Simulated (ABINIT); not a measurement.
The system is EuO.

```
Eu O
1.0
     0.00000    2.57195    2.57195
     2.57195    0.00000    2.57195
     2.57195    2.57195    0.00000
Eu O
1 1
Direct
  0.00000 0.00000 0.00000
  0.50000 0.50000 0.50000
```

Base run:

* Program: ABINIT 10.8.3 (patched build)
* Functional: PBEsol
* Potentials or basis: JTH PAW PBE v2.0
* Cutoff: 626 eV
* k mesh: 7 × 7 × 7
* Occupations: fermi-dirac, width 0.05 eV
* Spin: collinear spin, ferromagnetic start
* Starting moments: [7.0, 0.0] μB

Its results: band gap on the k mesh none (metal or under the smearing width); pressure -13.5 GPa; net moment -1.42 μB per cell; site moments Eu -1.38; O +0.01 μB.

Question: The run is repeated on the same cell with these changes: functional from PBEsol to PBE. What comes out?

Answer: Band gap on the k mesh none (metal or under the smearing width); pressure -7.8 GPa; net moment 1.34 μB per cell; site moments Eu +1.30; O -0.01 μB.

PBE binds less tightly than PBEsol, so the same cell stands under more pressure.

Caveats: spin-orbit coupling is left out, which moves the levels of the heavy elements; the moment fell far below its start of 7 μB, so a state of higher moment may lie lower in energy; a cell with one magnetic atom can't hold antiferromagnetic order, which such compounds often take; without U or exact exchange the f levels are misplaced, which can close gaps and shift moments and volumes; the PAW data sets were made with another functional, which shifts forces and pressure a little (some runs).

Wall times with 2 atoms in the input: PBE single point, 2.8 min; PBEsol single point, 3.7 min. They ran on one thread of Arm Neoverse V1. Launch command: `abinit run.abi > log 2>&1`. The times give a sense of scale, and aren't a controlled comparison. The hosts were shared with other jobs, which can slow a run.
